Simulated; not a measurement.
Runs of the program on Nb. The structure is cubic, space group Fm-3m (No. 225). Conventional cell: a = 4.230 Å, b = 4.230 Å, c = 4.230 Å, α = 90.00°, β = 90.00°, γ = 90.00°. Around Nb (site symmetry m-3m) lie 12 Nb at 2.99 Å. This isn't the form of Nb at room conditions, which is bcc.

| task | level | cutoff (eV) | basis error allowed | pressure (GPa) | V0 of scaled cells (Å³/atom) | B0 (GPa) |
| --- | --- | --- | --- | --- | --- | --- |
| equation of state | PBEsol | - | 0.001 eV/atom | - | 18.08 | 178 |
| band structure | LDA | 200 | 0.001 eV/atom | -11.0 | - | - |
| equation of state | r2SCAN | - | 0.001 eV/atom | - | 18.63 | 164 |
| equation of state | PBEsol | - | 0.0005 eV/atom | - | 18.08 | 178 |
| single point | PBEsol | 200 | 0.001 eV/atom | (a) | - | - |

Alike in all rows: potentials or basis all-electron LAPW, scalar-relativistic; no spin polarisation; cell as given; k mesh 11 × 11 × 11; smearing fermi-dirac 0.05 eV.

Problem. Fill in the values left out.

Solution. (a) -7.4.

Not every run made on this cell is shown here.

Time and hardware: 5 timed runs behind this took 4.8 to 40 s of wall time each (median 28 s), on one thread of Arm Neoverse V1 or Intel Xeon Platinum 8375C (Ice Lake). The hosts were shared, so the times are rough. The program was a development build.
